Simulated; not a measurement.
Input and command of a plane-wave DFT calculation:

```yaml
crystal:
  lattice:
    - [3.1408770487, 0.0, 0.0]
    - [0.0, 3.1408770487, 0.0]
    - [0.0, 0.0, 4.42383794]
  atoms:
    - { symbol: Al, position: [0.5, 0.5, 0.5] }
    - { symbol: Ga, position: [0.1013086621, 0.1013086621, 0.0] }
    - { symbol: "N", position: [0.5, 0.0, 0.73826481] }
    - { symbol: "N", position: [0.0, 0.5, 0.26173519] }
basis:
  ecutwfc: 420
kpoints:
  mp_grid: { grid: [8, 8, 6] }
hamiltonian:
  xc: lda
scf:
  occupations: { method: gaussian, width: 0.05 }
output:
  forces: true
  stress: true
  eigenvalues: true
  write_density: true
  write_potential: true
  elf: true
  volumetric_format: npy
```

```bash
dft run input.yaml --threads 2 --pin off --max-ram 5120MiB --backend cpu --events-out ev --progress --plain --runs-dir out
```

Processor: Intel(R) Xeon(R) Processor @ 2.50GHz (Skylake/Cascade Lake), 2 threads, on a host shared with other jobs.

Question: How long does it run, and how much memory does it take?

Answer: About 14 s on 2 threads of Intel(R) Xeon(R) Processor @ 2.50GHz (Skylake/Cascade Lake), on a shared host, peak memory 0.41 GiB. It solves 17 bands at 114 k points (the mesh reduced by symmetry) with about 855 plane waves, in 6 SCF iterations.
